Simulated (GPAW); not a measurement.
ZrSiTe:

```
Te Zr Si
1.0
     3.69000    0.00000    0.00000
     0.00000    3.69000    0.00000
     0.00000    0.00000    9.56000
Te Zr Si
2 2 2
Direct
  0.50000 0.00000 0.36000
  0.00000 0.50000 0.64000
  0.50000 0.00000 0.77000
  0.00000 0.50000 0.23000
  0.50000 0.50000 0.00000
  0.00000 0.00000 0.00000
```

| Property | Result |
| --- | --- |
| Program | GPAW 26.7.0 |
| Task | relaxation of cell and atoms |
| Functional | PBEsol |
| Potentials or basis | PAW data sets generated in the run's folder for this functional |
| Cutoff | 600 eV |
| Basis | pw |
| k mesh | 5 × 5 × 2 |
| Occupations | fermi-dirac, width 0.05 eV |
| Spin | no spin polarisation |

At the start: pressure -2.8 GPa; volume 21.69 Å³/atom.

How do energy, volume and symmetry change on relaxing?

Over 7 steps the energy falls by 16.5 meV/atom and the volume is 21.22 Å³/atom (-2.2 %); space group P4/nmm (No. 129, to 0.05 Å).

Step by step:
```csv
step,energy change (eV),largest force (eV/Å),pressure (GPa),volume (Å³)
1,0.0000,1.0558,-2.83,130.17
2,-0.0362,0.8182,-2.53,129.81
3,-0.0923,0.1687,-1.02,128.32
4,-0.0943,0.1275,-0.98,128.27
5,-0.0976,0.0489,-0.56,127.82
6,-0.0986,0.0404,-0.17,127.44
7,-0.0987,0.0165,-0.03,127.30
```

Final structure:
```xyz
6
Lattice="3.6659 0.0000 0.0000 0.0000 3.6659 0.0000 0.0000 0.0000 9.4724" Properties=species:S:1:pos:R:3 pbc="T T T"
Te    1.8329    0.0000    3.4052
Te    0.0000    1.8329    6.0672
Zr    1.8329    0.0000    7.3585
Zr    0.0000    1.8329    2.1139
Si    1.8329    1.8329    0.0000
Si    0.0000    0.0000    0.0000
```

Caveat: the real-space grid changes only in steps as the cell moves.

Time and hardware: the PBEsol cell relaxation behind this (6 atoms in its input) took 3.7 min of wall time on one thread of AMD EPYC 7B13 (Zen 3). The host was shared with other jobs, which can slow a run.
